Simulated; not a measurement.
**GdSF**

Method: PBE+U (U_eff = 6 eV on Gd 4f), scalar-relativistic; collinear spin; PAW, 420 eV, Γ-centred 6×6×4 mesh, 0.05 eV Gaussian smearing. The datasets are the program's generated set soft_2.

```
Gd S F
1.0
     3.85398    0.00000    0.00000
     0.00000    3.85398    0.00000
     0.00000    0.00000    6.93195
Gd S F
2 2 2
Direct
  0.50000 0.00000 0.23050
  0.00000 0.50000 0.76950
  0.50000 0.00000 0.64452
  0.00000 0.50000 0.35548
  0.00000 0.00000 0.00000
  0.50000 0.50000 0.00000
```

The chain of runs began from a cell as deposited in COD, expanded in volume.

Magnetic state: ferromagnetic, site spin moments Gd 6.93; S -0.05 μB.

The cell is relaxed to zero pressure at this level.

Elastic constants come from the stress of slightly strained cells with relaxed atoms, in GPa, Voigt order xx, yy, zz, yz, xz, xy in the Cartesian frame of the vectors above.

```
167  69  71   0   0   0
 69 167  71   0   0   0
 71  71 160   0   0   0
  0   0   0  48   0   0
  0   0   0   0  48   0
  0   0   0   0   0  67
```

Question: Is the crystal mechanically stable, and what are its polycrystalline moduli?

Answer: Stable against homogeneous strain: the smallest eigenvalue of the tensor is 48 GPa. Hill averages: K = 102 GPa, G = 51 GPa, E = 131 GPa, ν = 0.29.

The equation of state, an independent route, gives B0 = 102 GPa; its match is the Reuss value, 102 GPa, which holds for uniform pressure.

Run time: 4.6 min on 4 threads of Arm Neoverse V1, with other jobs on the host, peak memory 1 GiB.

Scalar-relativistic only: spin–orbit splittings of the heavy atoms' levels are missing. Site moments are of spin, integrated over atomic spheres.
